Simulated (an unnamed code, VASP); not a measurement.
## Cross-check of WSO between VASP and the unnamed code

Wanted: the spread between two codes on one cell, functional and k mesh. The cell is taken from a series of runs on this material, whose earlier steps may have relaxed, scaled, displaced or heated it; both programs get it as it stands.

Main program and level: unnamed code; plane waves, with VASP 6.6.1 beside it; PBE.

## (1) The starting structure

The cell holds 3 atoms: 1 W, 1 S and 1 O. Its edges and angles: a = 2.945 Å, b = 2.945 Å, c = 29.460 Å, α = 90.0°, β = 90.0°, γ = 120.0°. As first built, before any earlier steps moved the atoms or strained the cell (in the runner's words): the S of the upper face replaced by O in a single layer of WS2. Vacuum lies along c.

Structure file:

```xyz
3
Lattice="2.9451 0.0000 0.0000 -1.4725 2.5505 0.0000 0.0000 0.0000 29.4603" Properties=species:S:1:pos:R:3
W     0.0000    0.0000    9.7189
S     0.0000    1.7003    8.0840
O     0.0000    1.7003   10.8847
```

## (2) VASP: single point, PBE, pair 1

With cell and atoms fixed, the geometry can't cause a difference; cores, projectors, grids and the points listed under the comparison can.

Lines of VASP's logs that name or quote its potential files are left out.

INCAR reads:

```
SYSTEM = WSO
PREC = Accurate
ENCUT = 520
EDIFF = 1E-06
NELM = 120
ISMEAR = 0
SIGMA = 0.01
LREAL = .FALSE.
ALGO = Normal
GGA = PE
NBANDS = 15
LASPH = .TRUE.
LORBIT = 11
LWAVE = .FALSE.
LCHARG = .FALSE.
ISIF = 2
LDIPOL = .TRUE.
IDIPOL = 3
DIPOL = 0.5 0.5 0.325
LVHAR = .TRUE.
GGA_COMPAT = .FALSE.
EFERMI = MIDGAP
NELMDL = -8
KPAR = 2
```

POSCAR reads:

```
WSO
1.0
    2.9450506750      0.0000000030      0.0000000000
   -1.4725253401      2.5504886985      0.0000000000
    0.0000000000      0.0000000000     29.4602824300
W S O
1 1 1
Direct
    0.0000000000      0.0000000000      0.3298968388
    0.3333333333      0.6666666667      0.2744031365
    0.3333333333      0.6666666667      0.3694686933
```

KPOINTS reads:

```
Automatic mesh
0
Gamma
10 10 1
0 0 0
```

Potentials, in the order of the species: W, S and O (PBE family, release 64).

The run is started by

```bash
> mpirun -np 2 vasp_std
```

Numbers of over 12 decimals in the logs are rounded to 6 here.

The log of the run:

```text
[banner, memory and clock lines left out]
running    2 mpi-ranks, on    1 nodes
 distrk:  each k-point on    1 cores,    2 groups
 distr:  one band on    1 cores,    1 groups

 POSCAR found type information on POSCAR W S O
 POSCAR found :  3 types and       3 ions
 LDA part: xc-table for (Slater+PW92), standard interpolation
 POSCAR, INCAR and KPOINTS ok, starting setup
 FFT: planning ... GRIDC
 FFT: planning ... GRID_SOFT
 FFT: planning ... GRID
 WAVECAR not read
 entering main loop
       N       E                     dE             d eps       ncg     rms          rms(c)
DAV:   1     0.159749956502E+03    0.15975E+03   -0.61403E+03   420   0.862E+02
DAV:   2    -0.814218487205E+01   -0.16789E+03   -0.15596E+03   741   0.193E+02
DAV:   3    -0.285016391254E+02   -0.20359E+02   -0.20168E+02   609   0.880E+01
DAV:   4    -0.288558013330E+02   -0.35416E+00   -0.35305E+00   563   0.139E+01
DAV:   5    -0.288616934806E+02   -0.58921E-02   -0.58903E-02   574   0.159E+00
DAV:   6    -0.288619131063E+02   -0.21963E-03   -0.21962E-03   598   0.297E-01
DAV:   7    -0.288619197337E+02   -0.66274E-05   -0.66266E-05   588   0.484E-02
DAV:   8    -0.288619200575E+02   -0.32385E-06   -0.32378E-06   550   0.103E-02    0.347E+01
DAV:   9    -0.262127297619E+02    0.26492E+01   -0.10298E+01   605   0.305E+01    0.136E+01
DAV:  10    -0.260443087745E+02    0.16842E+00   -0.26989E+00   603   0.171E+01    0.958E+00
DAV:  11    -0.258538519366E+02    0.19046E+00   -0.46080E-01   626   0.770E+00    0.934E-01
DAV:  12    -0.258561794953E+02   -0.23276E-02   -0.11099E-01   574   0.236E+00    0.906E-01
DAV:  13    -0.258553819360E+02    0.79756E-03   -0.27259E-03   616   0.445E-01    0.545E-01
DAV:  14    -0.258536530032E+02    0.17289E-02   -0.43169E-03   595   0.460E-01    0.398E-01
[...]
DAV:  21    -0.258538084388E+02   -0.24670E-04   -0.25782E-06   570   0.153E-02    0.160E-02
DAV:  22    -0.258538191603E+02   -0.10721E-04   -0.17503E-06   528   0.946E-03    0.824E-03
DAV:  23    -0.258538298139E+02   -0.10654E-04   -0.86010E-07   456   0.732E-03    0.929E-03
DAV:  24    -0.258538347021E+02   -0.48882E-05   -0.28171E-07   448   0.338E-03    0.767E-03
DAV:  25    -0.258538359303E+02   -0.12283E-05   -0.87274E-08   399   0.215E-03    0.383E-03
DAV:  26    -0.258538396058E+02   -0.36755E-05   -0.18432E-07   434   0.260E-03    0.137E-03
DAV:  27    -0.258538406856E+02   -0.10797E-05   -0.40079E-08   455   0.128E-03    0.160E-03
DAV:  28    -0.258538414437E+02   -0.75815E-06   -0.17110E-08   441   0.727E-04
   1 F= -.25853841E+02 E0= -.25853841E+02  d E =0.000000E+00
```

From OUTCAR (step 2):

```text
ion  position               nearest neighbor table
   1  0.000  0.000  0.330-   3 2.06   3 2.06   3 2.06   2 2.36   2 2.36   2 2.36
   2  0.333  0.667  0.274-   1 2.36   1 2.36   1 2.36
   3  0.333  0.667  0.369-   1 2.06   1 2.06   1 2.06

  LATTYP: Found a hexagonal cell.
 ALAT       =     2.9450506750
 C/A-ratio  =    10.0033193588

 Subroutine GETGRP returns: Found  6 space group operations
 (whereof  6 operations were pure point group operations)

The static configuration has the point symmetry C_3v.

 Found     14 irreducible k-points:

   k-points           NKPTS =     14   k-points in BZ     NKDIM =     14   number of bands    NBANDS=     15

   dimension x,y,z NGX =    24 NGY =   24 NGZ =  224
   dimension x,y,z NGXF=    48 NGYF=   48 NGZF=  448

   ENCUT  =  520.0 eV  38.22 Ry    6.18 a.u.   5.48  5.48 54.78*2*pi/ulx,y,z

   NELECT =      18.0000    total number of electrons

 k-points in reciprocal lattice and weights: Automatic mesh
   0.00000000  0.00000000  0.00000000       0.010
   0.10000000 -0.00000000  0.00000000       0.060
   0.20000000 -0.00000000  0.00000000       0.060
   0.30000000  0.00000000  0.00000000       0.060
   0.40000000  0.00000000  0.00000000       0.060
   0.50000000  0.00000000  0.00000000       0.030
   0.10000000  0.10000000  0.00000000       0.060
   0.20000000  0.10000000  0.00000000       0.120
   0.30000000  0.10000000  0.00000000       0.120
[...]
0.40000000  0.20000000  0.00000000       0.060
   0.30000000  0.30000000  0.00000000       0.060

 dipolmoment           0.000000      0.000000      0.074714 electrons x Angstroem

 average (electrostatic) potential at core
       1 -49.8848       2 -95.6706       3 -79.5881

 E-fermi :  -2.5028

 k-point     1 :       0.0000    0.0000    0.0000
  band No.  band energies     occupation
    ...
      5      -8.6215      2.00000
      6      -7.0809      2.00000
      7      -5.5129      2.00000
      8      -5.5129      2.00000
      9      -3.4742      2.00000
     10      -0.8964      0.00000
     11      -0.8964      0.00000
     12      -0.2998      0.00000
     13      -0.2998      0.00000
     14       0.6290      0.00000
    ...

 k-point     2 :       0.1000   -0.0000    0.0000
  band No.  band energies     occupation
    ...
      5      -8.5222      2.00000
      6      -7.0641      2.00000
      7      -5.8845      2.00000
      8      -5.6723      2.00000
      9      -3.6470      2.00000
     10      -1.0772      0.00000
     11      -0.9036      0.00000
     12      -0.5684      0.00000
     13      -0.0716      0.00000
     14       1.0059      0.00000
    ...

 k-point     3 :       0.2000   -0.0000    0.0000
  band No.  band energies     occupation
    ...
      5      -8.3577      2.00000
      6      -7.5983      2.00000
      7      -6.3042      2.00000
      8      -5.8927      2.00000
      9      -4.2740      2.00000
     10      -1.3646      0.00000
     11      -0.9503      0.00000
     12      -0.4747      0.00000
     13       0.5189      0.00000
     14       1.7040      0.00000
    ...

  Total        2.9602922      2.9602922      1.3757643     -0.0000000      0.0000000     -0.0000000
  in kB       21.4334503     21.4334503      9.9609678     -0.0000000      0.0000000     -0.0000000
  external PRESSURE =      17.6092894 kB  Pullay stress =       0.0000000 kB

  energy-cutoff  :      520.00
  volume of cell :      221.29
      direct lattice vectors                 reciprocal lattice vectors
     2.945050675  0.000000003  0.000000000     0.339552731  0.196040861  0.000000000
    -1.472525340  2.550488699  0.000000000    -0.000000000  0.392081721  0.000000000
     0.000000000  0.000000000 29.460282430     0.000000000  0.000000000  0.033944006

 POSITION                                       TOTAL-FORCE (eV/Angst)
 -----------------------------------------------------------------------------------
      0.00000      0.00000      9.71885         0.000000      0.000000     -0.145565
     -0.00000      1.70033      8.08399        -0.000000     -0.000000     -0.444724
     -0.00000      1.70033     10.88465         0.000000      0.000000      0.590289
 -----------------------------------------------------------------------------------
    total drift:                                0.000000     -0.000000      0.000031

  FREE ENERGIE OF THE ION-ELECTRON SYSTEM (eV)
  ---------------------------------------------------
  free  energy   TOTEN  =       -25.8538414437 eV

  energy  without entropy=      -25.8538414437  energy(sigma->0) =      -25.85384144

 vacuum level on the upper side and lower side of the slab         3.124         1.325

 total charge
# of ion       s       p       d       tot
------------------------------------------
    1        0.589   0.826   4.329   5.743
    2        1.366   2.395   0.000   3.761
    3        1.577   3.421   0.000   4.998
--------------------------------------------------
tot          3.531   6.641   4.329  14.502

[... 3 further parts left out ...]
```

This run has no spin polarisation, so a moment on W, if there is one, isn't seen. The data set W keeps the semicore shell frozen, which is cheaper and a little less accurate.

## (3) the unnamed code: single point, PBE, pair 1

The unnamed code runs on its default PAW (the set named soft_2) files.

The same cell, functional and mesh now go to the unnamed code, which takes its cutoff from its data sets.

input.yaml reads:

```yaml
crystal:
  lattice:
    - [2.945050675, 3.0e-09, 0.0]
    - [-1.4725253401, 2.5504886985, 0.0]
    - [0.0, 0.0, 29.46028243]
  atoms:
    - { symbol: W, position: [0.0, 0.0, 0.3298968388] }
    - { symbol: S, position: [0.3333333333, 0.6666666667, 0.2744031365] }
    - { symbol: O, position: [0.3333333333, 0.6666666667, 0.3694686933] }
  periodic: [true, true, false]
kpoints:
  mp_grid: { grid: [10, 10, 1] }
scf:
  occupations: { method: fixed }
hamiltonian:
  xc: pbe
  pseudopotentials: { kind: paw }
output:
  optics:
    e_range: [0, 10]
    de: 0.05
    sigma: 0.1
    nscf_kmesh: { grid: [18, 18, 1] }
    bands: { spectra_wanted_up_to: 10 }
```

The run is started by

```bash
> dft run input.yaml --threads 4 --pin off --max-ram 8192MiB --backend cpu --events-out ev --progress --plain --runs-dir out
```

The log of the run:

```text
Engine: dft, aarch64-unknown-linux-gnu
Pseudopotentials: kind: paw
Pseudopotential: W, paw, valence charge 14, recommended cutoff 420 eV (normal), W.paw
Pseudopotential: S, paw, valence charge 6, recommended cutoff 420 eV (normal), S.paw
Pseudopotential: O, paw, valence charge 6, recommended cutoff 420 eV (normal), O.paw
Functional definition: PBE
  parameter kappa = 0.804
  parameter beta = 0.066725
  exchange = pbe_x(kappa = kappa, mu = beta*pi^2/3)
  correlation = pbe_c(beta = beta)
Crystal: 3 atoms, lattice volume = 221.286 Å³
Basis set: ecut = 420 eV, 4239 PW (Γ)
Bands: 17, of which v1, the nominal top of the filled ones, is band 13 counted from 1 (12 counted from 0)
Symmetry: 6 space group operations
Space group: P3m1 (ITA 156), of the structure as read, at distance tolerance 6.0e-5 Å
k-points: 14 of 100 (time reversal used)
Non-local potential: W, projectors of the file, l = 0: 3, l = 1: 2, l = 2: 2, l = 3: 1
Non-local potential: S, projectors of the file, l = 0: 2, l = 1: 2, l = 2: 2
Non-local potential: O, projectors of the file, l = 0: 2, l = 1: 2, l = 2: 1
PAW form: soft (Blöchl's): semilocal exchange-correlation on the pseudo side does not see the compensation charge
PAW one-centre angular grid: W, 590 points (default); XC on 64 Gauss nodes
PAW one-centre angular grid: S, 110 points (default); XC on 64 Gauss nodes
PAW one-centre angular grid: O, 110 points (default); XC on 64 Gauss nodes
Initial density: superposition of atomic densities (neutral atoms: chi_scale 0, normalization atom), corrected by the library's trained network
Initial wavefunctions: pseudopotential atomic-orbital guess
Functional: x = pbe(κ = 0.804, μ = 0.219515), c = pbe(β = 0.066725)
SCF iter   1: F=—  HF=-11855.625387 eV  |F-HF|=—  |Δ(HF+E_count)|=         —  Δρ=5.21e-3  dr2=1.13e-1  ethr=1.77e-3  ⟨swp⟩=7.8  Hψ=1726  notcnv=0  defer=28
preconditioner: auto → none  [insulator: Δε(μ)=1.903 eV  Ē_g=10.310 eV  n_scr=16 (ndim 8)  ℏωp=10.6 eV  f_vac=0.788  ε∞_Penn≈2.1]
SCF iter   2: F=—  HF=-11855.709420 eV  |F-HF|=—  |Δ(HF+E_count)|=   8.40e-2  Δρ=9.19e-3  dr2=8.70e-1  ethr=4.34e-4  ⟨swp⟩=5.6  Hψ=794  notcnv=0  defer=28  recentre
SCF iter   3: F=—  HF=-11855.617595 eV  |F-HF|=—  |Δ(HF+E_count)|=   9.18e-2  Δρ=3.28e-3  dr2=5.19e-2  ethr=4.34e-4  ⟨swp⟩=5.5  Hψ=638  notcnv=0  defer=28
SCF iter   4: F=—  HF=-11855.614706 eV  |F-HF|=—  |Δ(HF+E_count)|=   2.89e-3  Δρ=1.69e-3  dr2=3.55e-3  ethr=2.00e-4  ⟨swp⟩=3.1  Hψ=435  notcnv=0  defer=28
SCF iter   5: F=—  HF=-11855.617095 eV  |F-HF|=—  |Δ(HF+E_count)|=   2.39e-3  Δρ=5.22e-4  dr2=6.58e-4  ethr=1.36e-5  ⟨swp⟩=3.8  Hψ=601  notcnv=0  defer=28
SCF iter   6: F=—  HF=-11855.617414 eV  |F-HF|=—  |Δ(HF+E_count)|=   3.19e-4  Δρ=5.45e-4  dr2=1.42e-3  ethr=2.53e-6  ⟨swp⟩=4.4  Hψ=671  notcnv=0  defer=28
SCF iter   7: F=—  HF=-11855.617183 eV  |F-HF|=—  |Δ(HF+E_count)|=   2.30e-4  Δρ=2.54e-4  dr2=3.47e-4  ethr=2.53e-6  ⟨swp⟩=2.9  Hψ=445  notcnv=0  defer=28
SCF iter   8: F=—  HF=-11855.617127 eV  |F-HF|=—  |Δ(HF+E_count)|=   5.67e-5  Δρ=1.05e-4  dr2=5.77e-5  ethr=1.33e-6  ⟨swp⟩=2.6  Hψ=410  notcnv=0  defer=27
SCF iter   9: F=—  HF=-11855.617119 eV  |F-HF|=—  |Δ(HF+E_count)|=   7.66e-6  Δρ=1.97e-5  dr2=1.64e-6  ethr=2.22e-7  ⟨swp⟩=3.1  Hψ=463  notcnv=0  defer=28
SCF iter  10: F=—  HF=-11855.617077 eV  |F-HF|=—  |Δ(HF+E_count)|=   4.17e-5  Δρ=8.51e-6  dr2=3.27e-7  ethr=6.30e-9  ⟨swp⟩=3.8  Hψ=586  notcnv=0  defer=24
SCF iter  11: F=—  HF=-11855.617077 eV  |F-HF|=—  |Δ(HF+E_count)|=   8.13e-8  Δρ=2.31e-6  dr2=1.46e-8  ethr=1.26e-9  ⟨swp⟩=3.5  Hψ=472  notcnv=0  defer=24
SCF iter  12: F=—  HF=-11855.617077 eV  |F-HF|=—  |Δ(HF+E_count)|=  1.42e-10  Δρ=2.47e-6  dr2=3.53e-8  ethr=5.62e-11  ⟨swp⟩=4.0  Hψ=615  notcnv=0  defer=24
SCF iter  13: F=—  HF=-11855.617077 eV  |F-HF|=—  |Δ(HF+E_count)|=   3.97e-9  Δρ=5.16e-7  dr2=3.19e-9  ethr=5.62e-11  ⟨swp⟩=3.0  Hψ=385  notcnv=0  defer=24
SCF iter  14: F=—  HF=-11855.617077 eV  |F-HF|=—  |Δ(HF+E_count)|=  3.73e-10  Δρ=1.51e-7  dr2=5.96e-11  ethr=1.23e-11  ⟨swp⟩=2.9  Hψ=395  notcnv=0  defer=24
SCF iter  15: F=-11855.617077 eV  HF=-11855.617077 eV  |F-HF|=1.09e-11  |Δ(HF+E_count)|=  2.73e-11  Δρ=8.28e-8  dr2=6.42e-12  ethr=1.00e-12  ⟨swp⟩=10.6  Hψ=1691  notcnv=0
SCF 1 converged in 15 iterations: F = -11855.617077 eV  dr2 = 6.42e-12
  greatest PAW one-centre occupation: 1.000 electrons in one spin orbital (limit 2), on the W atom at site 0 (counted from 0), in its partial waves of l = 0
NSCF: frozen V_eff on 37 k-points
NSCF: frozen V_eff on 1 k-points
[...]
output.optics: what the bands over the 33 summed would add to eps1, eps2 and the energy-loss function is held between a lower and an upper bound (10 Lanczos steps). eps1, eps2 and their loss function (loss_summed_bands) are given on every row as the summed bands alone make them. Along an axis, on a row where the two bounds hold the loss function to about 1 % of the greater of itself and 0.5 % of |1/eps|, its cell (loss_completed) is given, with the completed eps1 and eps2 that it is formed of (a cell that is left empty reads nan in the table and null in the record). The two bounds hold it so along every axis on all 201 rows up to 10.000 eV. [rest of the remark cut]
SCF converged after 15 iterations
Free energy (F): -11855.617077 eV
Harris-Foulkes:  -11855.617077 eV  (|F-HF|=1.09e-11)
Internal energy: -11855.617077 eV  (E = F + TS)
E sigma→0 (E₀):  -11855.617077 eV
Fermi energy:    -5.692319 eV
--- Per-component energies (eV) ---
  E_band       = -656.689176
  E_kinetic    = 736.756864
  E_local      = -51124.829117  (includes V_loc(G=0)·N_el)
  E_nonlocal   = 76.264020
  E_hartree    = 25121.464918
  E_xc         = -439.410998
  E_vxc        = -422.464874  (∫ρ·V_xc dr)
  E_paw        = -9320.551917  (= ΣΔE_a)
  E_vpaw       = -165.348384  (= ΣTr[D̂ρ^β])
  E_aug_tail   = 0.002397  (compensation charges beyond the density's cutoff)
  E_ewald      = 23094.686755
  E_smearing   = -0.000000  (= −TS)
  E_closure    = -0.000000  (closes the sum)
  Σ components = -11855.617077   (vs F -11855.617077, Δ=0.00e0)
--- Band table (eV; the first three rows and the last of 14) ---
  k-point 0: bands = [... 9 lower, -9.2895, -7.7116, -7.7116, -5.6923, -3.0983, -3.0983, -2.4801, -2.4801]
  k-point 1: bands = [... 9 lower, -9.2773, -8.0831, -7.8672, -5.8628, -3.2769, -3.1022, -2.7526, -2.2516]
  k-point 2: bands = [... 9 lower, -9.8192, -8.4973, -8.0817, -6.4880, -3.5519, -3.1398, -2.6706, -1.6583]
  k-point 13: bands = [... 9 lower, -10.5454, -9.9945, -8.8459, -6.6125, -3.6744, -2.3938, -1.3326, -0.6114]
```

Elapsed: 27 s, on 4 threads of Arm Neoverse V2, shared host; peak memory 0.93 GiB.

(Part 1 of 2 ends here.)

[Lines on the potential files, build, host, timing and source positions are cut from VASP's logs without a mark.]

[Logs are printed without paths, hosts, clocks, repeated set-up lines and the standing remarks that a program may print on its own settings, such as how far it seeks lower states.]

[Hosts, paths, dates, database ids (printed as entryN), source tags and the programs' standing remarks are cut or masked in the printed files.]

[VASP runs that did not converge can be left out without a line of their own.]
